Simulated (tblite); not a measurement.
Cs2O: GFN1-xTB, run from Python

These are simulated results from tblite 0.8.0, not measurements. The cell began as a measured structure and was relaxed with r2SCAN in plane waves (unnamed code). All runs are without spin polarisation.

It is trigonal, R-3m (No. 166); a = 4.188 Å, c = 20.270 Å in the conventional setting, 34.21 Å³ an atom. Cs is surrounded by 3 O at 2.85 Å; O is surrounded by 6 Cs at 2.85 Å.

tblite solves periodic systems at the zone centre alone, so the script builds a cluster of 3×3×1 conventional cells (81 atoms), which folds in a coarse mesh of k points.

The script, run.py:

```python
import json
from ase import Atoms
from ase.build import make_supercell
from ase.units import Bohr, GPa, Hartree
from tblite.interface import Calculator

atoms = Atoms(['Cs', 'Cs', 'O'],
              cell=[[2.093825, 1.20887, 6.756782], [-2.093825, 1.20887, 6.756782], [0.0, -2.417741, 6.756782]],
              scaled_positions=[[0.258844, 0.258844, 0.258844], [0.741156, 0.741156, 0.741156], [-0.0, -0.0, -0.0]],
              pbc=True)
cluster = make_supercell(atoms, [[3, -3, 0], [0, 3, -3], [1, 1, 1]])
calc = Calculator('GFN1-xTB', cluster.numbers, cluster.positions / Bohr, lattice=cluster.cell[:] / Bohr, periodic=cluster.pbc)
calc.set('temperature', 0.02 / Hartree)
calc.set('max-iter', 150)
res = calc.singlepoint()
levels = res.get('orbital-energies') * Hartree
nv = round(res.get('orbital-occupations').sum() / 2)
cells = len(cluster) // len(atoms)
out = {'energy_per_cell': res.get('energy') * Hartree / cells, 'homo': levels[nv - 1], 'lumo': levels[nv],
       'stress': (-res.get('virial') * Hartree / cluster.get_volume() / GPa).tolist(), 'charges': res.get('charges')[:len(atoms)].tolist(), 'electrons': 2 * nv / cells}
json.dump(out, open('results.json', 'w'))
for key, value in out.items():
    print(key, value)
```

Command: `python run.py`. It took 5.9 s on 1 thread of Arm Neoverse V1 (shared host), peak memory 0.11 GiB.

Output:

```
------------------------------------------------------------
  cycle        total energy    energy error   density error
------------------------------------------------------------
      1     -102.5484647757  -1.0299920E+02   9.9601997E-01
      2      20008.02197766   2.0110570E+04   3.1485862E+00
      3      2462.967046581  -1.7545055E+04   1.4117837E+00
      4      1281.183529045  -1.1817835E+03   1.0039049E+00
      5      1163.817040224  -1.1736649E+02   9.2940469E-01
      6      1041.633437967  -1.2218360E+02   9.6616584E-01
      7      971.1227887260  -7.0510649E+01   8.2553941E-01
      8      865.1913808790  -1.0593141E+02   7.6637022E-01
      9      365.0598960243  -5.0013148E+02   6.4607924E-01
     10      266.7257730944  -9.8334123E+01   6.5768229E-01
     11      238.8779278632  -2.7847845E+01   6.3843729E-01
     12      236.7966451525  -2.0812827E+00   5.9753770E-01
     13      219.4287229755  -1.7367922E+01   5.8281654E-01
     14      222.7108401354   3.2821172E+00   5.9688353E-01
     15      222.9514835626   2.4064343E-01   5.7437135E-01
     16      225.7091640648   2.7576805E+00   5.9686406E-01
     17      224.7566205794  -9.5254349E-01   5.6939265E-01
     18      223.1040975690  -1.6525230E+00   5.5438238E-01
     19      223.2336306835   1.2953311E-01   5.8574434E-01
     20      220.0902673565  -3.1433633E+00   5.6748254E-01
     21      219.1424415701  -9.4782579E-01   5.5596289E-01
     22      210.5013876496  -8.6410539E+00   5.9566370E-01
     23      211.0214862085   5.2009856E-01   5.9195658E-01
     24      175.1602010614  -3.5861285E+01   5.6672888E-01
     25      183.4489413062   8.2887402E+00   5.4514052E-01
     26      157.0206398744  -2.6428301E+01   5.2415094E-01
     27      155.3394224738  -1.6812174E+00   4.8231697E-01
     28      150.9698986513  -4.3695238E+00   4.9074230E-01
     29      136.9561101980  -1.4013788E+01   5.1974809E-01
     30      137.1684161027   2.1230590E-01   4.7246836E-01
     31      137.4301734096   2.6175731E-01   4.7255003E-01
     32      134.9127352549  -2.5174382E+00   4.6383296E-01
     33      113.8907779246  -2.1021957E+01   4.9240455E-01
     34      100.7741982773  -1.3116580E+01   4.8331777E-01
     35      101.2508077984   4.7660952E-01   4.7853232E-01
     36      89.99780522815  -1.1253003E+01   4.1840123E-01
     37      82.32990666750  -7.6678986E+00   4.1520846E-01
     38      82.25965729421  -7.0249373E-02   4.1486077E-01
     39      60.84124539934  -2.1418412E+01   4.3420498E-01
     40      31.88420376374  -2.8957042E+01   4.1334687E-01
     41      6.901191979112  -2.4983012E+01   3.2185233E-01
     42      5.444603909098  -1.4565881E+00   3.1898119E-01
     43     -32.77339585108  -3.8218000E+01   3.2280462E-01
     44     -56.11088849371  -2.3337493E+01   2.9862982E-01
     45     -61.18132434045  -5.0704358E+00   2.7753804E-01
     46     -140.4082338390  -7.9226909E+01   3.6259040E-01
     47     -140.2725138846   1.3571995E-01   3.7576487E-01
     48     -140.2826862892  -1.0172405E-02   3.6518071E-01
     49     -139.8509145540   4.3177174E-01   3.6314468E-01
     50     -142.1159864289  -2.2650719E+00   3.1274016E-01
[... 5 lines left out ...]
     56     -108.6746398721  -3.8831434E+02   1.6174897E-01
     57     -55.93960248246   5.2735037E+01   4.0554398E-01
     58     -143.2901804550  -8.7350578E+01   8.7709458E-02
     59     -132.3425850034   1.0947595E+01   1.2920068E-01
     60     -137.5753704502  -5.2327854E+00   1.1481328E-01
     61     -146.0856726557  -8.5103022E+00   6.4987040E-02
     62     -130.1073726968   1.5978300E+01   1.3421223E-01
     63     -145.8722255088  -1.5764853E+01   7.0577429E-02
     64     -145.4593104333   4.1291508E-01   7.5741042E-02
     65     -145.4418597981   1.7450635E-02   7.3475152E-02
     66     -146.0348236561  -5.9296386E-01   5.9918335E-02
     67     -145.4732966976   5.6152696E-01   7.1930265E-02
     68     -146.4611141419  -9.8781744E-01   5.0659216E-02
     69     -145.0610053939   1.4001087E+00   7.0141383E-02
     70     -146.4123708041  -1.3513654E+00   5.0559239E-02
     71     -146.3940225186   1.8348285E-02   5.6618734E-02
     72     -146.4263888823  -3.2366364E-02   4.8273552E-02
     73     -146.3561639516   7.0224931E-02   4.5613628E-02
     74     -146.1990791136   1.5708484E-01   4.3892989E-02
     75     -146.3779691979  -1.7889008E-01   5.6989620E-02
     76     -145.7663635185   6.1160568E-01   4.3660487E-02
     77     -146.1423519332  -3.7598841E-01   6.0725774E-02
     78     -145.5404452952   6.0190664E-01   4.5872228E-02
     79     -146.3114004526  -7.7095516E-01   5.8610795E-02
     80     -145.7692119022   5.4218855E-01   4.1836796E-02
     81     -146.4176328761  -6.4842097E-01   4.9898670E-02
     82     -146.0762947558   3.4133812E-01   3.7052090E-02
     83     -146.4200449275  -3.4375017E-01   4.3059800E-02
     84     -146.3253065540   9.4738374E-02   3.6242488E-02
     85     -146.4057610124  -8.0454458E-02   3.7591813E-02
     86     -146.3420199114   6.3741101E-02   3.2407704E-02
     87     -146.3541875809  -1.2167670E-02   3.0382150E-02
     88     -146.3545333718  -3.4579090E-04   3.2628748E-02
     89     -145.7780978758   5.7643550E-01   3.5085779E-02
     90     -146.4726897875  -6.9459191E-01   3.3157500E-02
     91     -146.4820993957  -9.4096082E-03   2.7196628E-02
     92     -146.4325732641   4.9526132E-02   2.4854483E-02
     93     -146.4601891600  -2.7615896E-02   2.3619790E-02
     94     -146.3779746941   8.2214466E-02   2.2099608E-02
     95     -146.3855536415  -7.5789474E-03   2.1968536E-02
     96     -146.4257040181  -4.0150377E-02   2.0988079E-02
     97     -146.4455444053  -1.9840387E-02   2.0330731E-02
     98     -146.4203534795   2.5190926E-02   1.9131203E-02
     99     -146.4705730564  -5.0219577E-02   1.7538343E-02
    100     -146.4781887098  -7.6156534E-03   1.6087770E-02
    101     -146.4952873974  -1.7098688E-02   1.5122622E-02
    102     -146.4887913361   6.4960614E-03   1.4421068E-02
    103     -146.5015425670  -1.2751231E-02   1.2982259E-02
    104     -146.5077260354  -6.1834684E-03   1.1458847E-02
    105     -146.5100589250  -2.3328896E-03   1.0493978E-02
    106     -146.5109021718  -8.4324675E-04   9.6111882E-03
    107     -146.5097119240   1.1902478E-03   9.0226098E-03
    108     -146.5105091908  -7.9726685E-04   8.2949081E-03
    109     -146.5086959331   1.8132577E-03   7.6756741E-03
    110     -146.5121672547  -3.4713216E-03   7.1998078E-03
    111     -146.5078727511   4.2945036E-03   6.8321212E-03
    112     -146.5125973242  -4.7245731E-03   6.8563535E-03
    113     -146.5124436857   1.5363848E-04   6.1991262E-03
    114     -146.5129099337  -4.6624801E-04   6.2546811E-03
    115     -146.5130086889  -9.8755127E-05   5.8671894E-03
    116     -146.5130184749  -9.7860781E-06   5.8728406E-03
    117     -146.5132961765  -2.7770155E-04   5.4593660E-03
    118     -146.5131587444   1.3743212E-04   5.2338445E-03
    119     -146.5135838494  -4.2510509E-04   4.7355857E-03
    120     -146.5134665301   1.1731940E-04   4.6015796E-03
    121     -146.5138328643  -3.6633426E-04   4.2502919E-03
    122     -146.5137662410   6.6623345E-05   4.1374346E-03
    123     -146.5139668712  -2.0063022E-04   3.8211819E-03
    124     -146.5140855078  -1.1863663E-04   3.5906232E-03
    125     -146.5140022614   8.3246420E-05   3.3188877E-03
    126     -146.5142518578  -2.4959644E-04   3.0015635E-03
    127     -146.5142101142   4.1743616E-05   2.7190956E-03
    128     -146.5143890491  -1.7893487E-04   2.4631732E-03
    129     -146.5143971057  -8.0566192E-06   2.2276057E-03
    130     -146.5144454423  -4.8336587E-05   2.0885032E-03
    131     -146.5144726400  -2.7197674E-05   1.9044152E-03
    132     -146.5144770903  -4.4503470E-06   1.8019419E-03
    133     -146.5145153451  -3.8254838E-05   1.6429206E-03
    134     -146.5144636213   5.1723829E-05   1.5941440E-03
    135     -146.5145125137  -4.8892353E-05   1.4426561E-03
    136     -146.5144586399   5.3873777E-05   1.3735834E-03
    137     -146.5145302697  -7.1629852E-05   1.1729412E-03
    138     -146.5145207766   9.4931546E-06   1.0872019E-03
    139     -146.5145612948  -4.0518216E-05   9.4795719E-04
    140     -146.5145570094   4.2853614E-06   8.8419927E-04
    141     -146.5145733916  -1.6382187E-05   8.0451565E-04
    142     -146.5145747336  -1.3419586E-06   7.4062320E-04
    143     -146.5145910517  -1.6318154E-05   6.4780348E-04
    144     -146.5145981412  -7.0894627E-06   5.6134148E-04
    145     -146.5146064415  -8.3002931E-06   4.5386757E-04
    146     -146.5146089689  -2.5273890E-06   3.7147914E-04
    147     -146.5146082811   6.8778934E-07   3.0352882E-04
    148     -146.5146116391  -3.3579744E-06   2.5164743E-04
    149     -146.5146120596  -4.2054904E-07   2.0147708E-04
    150     -146.5146113504   7.0927263E-07   1.7611174E-04
------------------------------------------------------------

 total:                                   5.199 sec
tblite.exceptions.TBLiteRuntimeError: SCF not converged in 150 cycles
```

The self-consistent cycle didn't converge within its limit, so this run gives no property of the crystal.

xTB was fitted mostly to molecules, and a small cluster samples few k points, so gaps, pressures and kinks along a curve can be far from a solid's.

The runs are scalar-relativistic, without spin-orbit coupling.
